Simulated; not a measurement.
Crystal: ScF3.

```
Sc F
1.0
     4.01245    0.00000    0.00000
     0.00000    4.01245    0.00000
     0.00000    0.00000    4.01245
Sc F
1 3
Direct
  0.00000 0.00000 0.00000
  0.00000 0.00000 0.50000
  0.00000 0.50000 0.00000
  0.50000 0.00000 0.00000
```

Program: an electronic-structure code. Alike in all runs: no spin polarisation; cell as given; k mesh 7 × 7 × 7; cutoff (eV) 355; smearing fermi-dirac 0.05 eV; basis error allowed 0.002 eV/atom.

Q: Order these runs on this cell by their pressure, lowest first.
A. level PBEsol+U; potentials or basis all-electron LAPW, scalar-relativistic; U Sc d U = 4 eV
B. level PBEsol; potentials or basis all-electron LAPW, non-relativistic
C. level LDA; potentials or basis all-electron LAPW, scalar-relativistic
D. level PBEsol+U; potentials or basis all-electron LAPW, scalar-relativistic; U Sc d U = 6 eV
E. level PBEsol+U; potentials or basis all-electron LAPW, scalar-relativistic; U Sc d U = 8 eV

A: C (-2.9 GPa), B (0.8 GPa), A (3.7 GPa), D (5.4 GPa), E (7.2 GPa).

Caveats: U is the effective U less J, on atomic orbitals that reach past the spheres (some runs).

Not every run made on this cell is shown here.

Cost: 5 timed runs behind this (inputs of 4 atoms) took 12 to 21 s of wall time each (median 20 s), on 2 threads of Arm Neoverse V1 or Intel Xeon at 2.5 GHz (Skylake/Cascade Lake). Among them: LDA band structure, 12 s; PBEsol band structure, 21 s. This isn't a like-for-like benchmark. The hosts were shared, so the times are rough. The program was a development build.
